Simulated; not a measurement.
**From the elastic tensor of BAs at 3 GPa (stress–strain coefficients) to moduli and sound speeds**

Level of theory: DFT PBEsol, scalar-relativistic, plane waves, PAW. Cutoff 420 eV, 12×12×6 k-points (Γ-centred), fixed occupations. No spin polarisation.

Symmetry: P6_3mc, No. 186, hexagonal system. The conventional cell has a = 3.331 Å, b = 3.331 Å, c = 5.517 Å, α = 90.00°, β = 90.00°, γ = 120.00°. B (site symmetry 3m) has 4 As at 2.05 to 2.06 Å as nearest neighbours. As (site symmetry 3m) is surrounded by 4 B at 2.05 to 2.06 Å.

Relaxed-ion constants (GPa, on the Cartesian axes of the calculation):
C11 = 351.9, C12 = 67.5, C13 = 34.4, C22 = 351.9, C23 = 34.4, C33 = 399.9, C44 = 110.4, C55 = 110.4, C66 = 142.2 GPa; the others vanish.

Density 5.370 g/cm³; 4 atoms in 53.02 Å³.

The values that follow are for a polycrystal of randomly turned grains, by Hill's mean where one number stands.

With S = C⁻¹: B_V = (C11+C22+C33+2(C12+C13+C23))/9, G_V = (C11+C22+C33−C12−C13−C23+3(C44+C55+C66))/15, 1/B_R = S11+S22+S33+2(S12+S13+S23), 15/G_R = 4(S11+S22+S33−S12−S13−S23)+3(S44+S55+S66); Hill is their mean. Then v_l = √((B+4G/3)/ρ), v_t = √(G/ρ), v_m = [(2/v_t³+1/v_l³)/3]^(−1/3) and Θ = (ħ/k_B)·v_m·(6π²n/V)^(1/3) for n atoms in the volume V; E = 9BG/(3B+G), ν = (3B−2G)/(2(3B+G)) and A^U = 5G_V/G_R + B_V/B_R − 6.

```json
{
 "Bulk modulus, Voigt / Reuss / Hill": "152.9 / 152.9 / 152.9 GPa",
 "Shear modulus, Voigt / Reuss / Hill": "137.1 / 132.6 / 134.8 GPa",
 "Young's modulus": "313 GPa",
 "Poisson ratio": "0.159",
 "Pugh ratio B/G": "1.13",
 "Universal anisotropy index": "0.17",
 "Longitudinal and transverse sound speeds": "7871 and 5011 m/s",
 "Debye temperature from the mean sound speed": "693 K"
}
```

This wurtzite form isn't the usual stable structure of the compound at low pressure.

Cost: 1 run of about 7.4 core-minutes, on Arm Neoverse V2 (shared hosts).